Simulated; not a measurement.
A series in volume scale on LiAg

All results are calculated. Periodic Kohn-Sham DFT of a crystal at fixed atoms, scaled to volume_scale times the given cell; pressure positive in compression, energy less spherical unpolarised free atoms, largest_vzz the field gradient of largest size among the nuclei.

The cell before it is scaled or strained (space group Pm-3m, No. 221):
```
cell vectors (Å)
   3.1680     0.0000     0.0000
   0.0000     3.1680     0.0000
   0.0000     0.0000     3.1680
atoms (fractions of the cell vectors)
Li  0.00000  0.00000  0.00000
Ag  0.50000  0.50000  0.50000
```

Settings of every row: method all-electron LAPW; functional PBE; relativity scalar; k mesh 13x13x13; filling fermi-dirac; smearing width 0.05 eV; basis error target 0.5 meV/atom; nucleus gaussian.

Atom start moment: 0 on all atoms.

```
row  volume scale  V (Å³/atom)  pressure (GPa)  energy less free atoms (eV/atom)
  1        0.9405       14.951           3.494                           -2.5247
  2          0.97        15.42           1.822                           -2.5324
  3             1       15.897               ?                                 ?
  4          1.03       16.374          -0.814                            -2.535
  5          1.06       16.851          -1.828                            -2.531
```

Question: what pressure and energy less free atoms should row 3 give?

Worked fit of pressure. Take u = (V_r/V)^(2/3) − 1 with V_r = 15.897 Å³ an atom, which is twice the finite (Eulerian) strain; such expansions in the strain, on which the Birch-Murnaghan equation of state is built, carry the rest volume and the bulk modulus. The shown rows have u = 0.04175, 0.02052, -0.01952, -0.03811. Least squares give pressure = 0.3896 + 65.849 × u + 202.62 × u² GPa; a straight line predicts inner rows, each left out in turn, worse (root mean square 0.19 against 0.011 GPa). The rows lie off it by 0.002, -0.004, 0.005, -0.002 (root mean square 0.0035 GPa). The pressure vanishes at u = -0.0060, or V = 16.04 Å³ an atom, and there the bulk modulus at fixed shape and fractions is B = −V dP/dV = (2/3)(1 + u) dP/du = 42 GPa. The withheld row has u = 0, so the fit gives 0.3896 + 65.849 × (0) + 202.62 × (0)² = 0.390 GPa.

The calculation gave 0.39 GPa. The fit meets it to the printed digit.

Worked fit of energy less free atoms. Take u = (V_r/V)^(2/3) − 1 with V_r = 15.897 Å³ an atom, which is twice the finite (Eulerian) strain; such expansions in the strain, on which the Birch-Murnaghan equation of state is built, carry the rest volume and the bulk modulus. The shown rows have u = 0.04175, 0.02052, -0.01952, -0.03811. Least squares give energy less free atoms = −2.53567 + 0.0611 × u + 4.823 × u² eV/atom; a straight line predicts inner rows, each left out in turn, worse (root mean square 0.0044 against 4.9e-05 eV/atom). All shown rows lie on it to the printed digit. Its lowest point lies at u = -0.0063, or V = 16.05 Å³ an atom, and the curvature there gives the bulk modulus at fixed shape and fractions, B = (4/9)(1 + u)² E″(u)/V = 42.3 GPa. The withheld row has u = 0, so the fit gives −2.53567 + 0.0611 × (0) + 4.823 × (0)² = -2.5357 eV/atom.

The calculation gave -2.5356 eV/atom. The fit lies 0.0001 eV/atom (0.92 % of the column's range) below it, one unit of the last digit.

Timing: 5 timed runs behind this (inputs of 2 atoms) needed 9.8 to 15 s of wall time each (median 10 s), on one thread (processor not recorded). The program was a development build.
